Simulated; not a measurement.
AgBiSe$_{2}$: how the k-point mesh moves the results

Computed with an electronic-structure code, DFT PBE, scalar-relativistic, plane waves, PAW.

```yaml
crystal:
  lattice:
    - [2.08232, 1.20223, 6.59751]
    - [-2.08232, 1.20223, 6.59751]
    - [0.00000, -2.40445, 6.59751]
  atoms:
    - { symbol: Ag, position: [0.00000, 0.00000, 0.00000] }
    - { symbol: Bi, position: [0.50000, 0.50000, 0.50000] }
    - { symbol: Se, position: [0.74000, 0.74000, 0.74000] }
    - { symbol: Se, position: [0.26000, 0.26000, 0.26000] }
```

```json
{
 "plane-wave cutoff": "420 eV",
 "occupation rule": "Gaussian smearing, 0.01 eV",
 "spin treatment": "unpolarised"
}
```

The atoms stay fixed while the k-point mesh is varied. ΔE is the energy extrapolated to zero smearing, less that of the reference run (15×15×15). The cell isn't necessarily relaxed at this level. The meshes are Γ-centred. Spin–orbit coupling is left out. Pressure is positive in compression.

Q: Tried: 3×3×3, 6×6×6, 9×9×9, 12×12×12, 15×15×15. From which k-point mesh on does the energy per atom stay within 100, 10 and 1 meV of the reference?

A: 3×3×3 for 100 meV, 3×3×3 for 10 meV, 9×9×9 for 1 meV. The reference itself isn't shown to be converged. At 3×3×3, where the energy is within 10 meV, force components still miss by up to 0.091 eV/Å, where the largest force is 0.655 eV/Å.

| mesh | ΔE (meV/atom) | P (GPa) | largest change of a force component (eV/Å) | gap on mesh (eV) | irreducible points |
| --- | --- | --- | --- | --- | --- |
| 3×3×3 | -5.15 | 0.15 | 0.091 | 0.925 | 6 |
| 6×6×6 | 6.10 | 0.44 | 0.003 | 0.190 | 32 |
| 9×9×9 | 0.46 | 0.38 | 0.002 | 0.237 | 85 |
| 12×12×12 | 0.07 | 0.38 | 0.000 | 0.198 | 189 |
| 15×15×15 | 0.00 | 0.37 | 0.000 | 0.169 | 344 |

Timing: 5 timed runs behind this (PBE single point; inputs of 4 atoms) took 0.86 to 26 s of wall time each (median 6.6 s), on 2 threads (processor not recorded). The program was a development build.
